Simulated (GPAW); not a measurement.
The system is BeTe.

```
Te Be
1.0
     0.00000    2.77000    2.77000
     2.77000    0.00000    2.77000
     2.77000    2.77000    0.00000
Te Be
1 1
Direct
  0.75000 0.75000 0.75000
  0.00000 0.00000 0.00000
```

```yaml
Program: GPAW 26.7.0
Task: relaxation of cell and atoms
Functional: BLYP
Dispersion: D4
Potentials_or_basis: PAW data sets generated in the run's folder for this functional
Cutoff: 800 eV
Basis: pw
k_mesh: 8 × 8 × 8
Occupations: fermi-dirac, width 0.05 eV
Spin: no spin polarisation
```

At the start: pressure 2.1 GPa; volume 21.25 Å³/atom.

Problem. How do energy, volume and symmetry change on relaxing?

Solution. Over 3 steps the energy falls by 4.2 meV/atom and the volume is 21.92 Å³/atom (+3.1 %); space group F-43m (No. 216, to 0.05 Å).

Step by step:
```
step  energy change (eV)  largest force (eV/Å)  pressure (GPa)  volume (Å³)
   1              0.0000                0.0000            2.05        42.51
   2             -0.0029                0.0000            1.65        42.76
   3             -0.0085                0.0000            0.05        43.83
```

Final structure:
```
Te Be
1.0
     0.00000    2.79849    2.79849
     2.79849    0.00000    2.79849
     2.79849    2.79849    0.00000
Te Be
1 1
Cartesian
  4.1977 4.1977 4.1977
  0.0000 0.0000 0.0000
```

Caveat: the real-space grid changes only in steps as the cell moves.

Time and hardware: the BLYP+D4 cell relaxation behind this (2 atoms in its input) needed 2.3 min (wall time) on one thread of AMD EPYC 7571. The host was shared, so the time is rough.
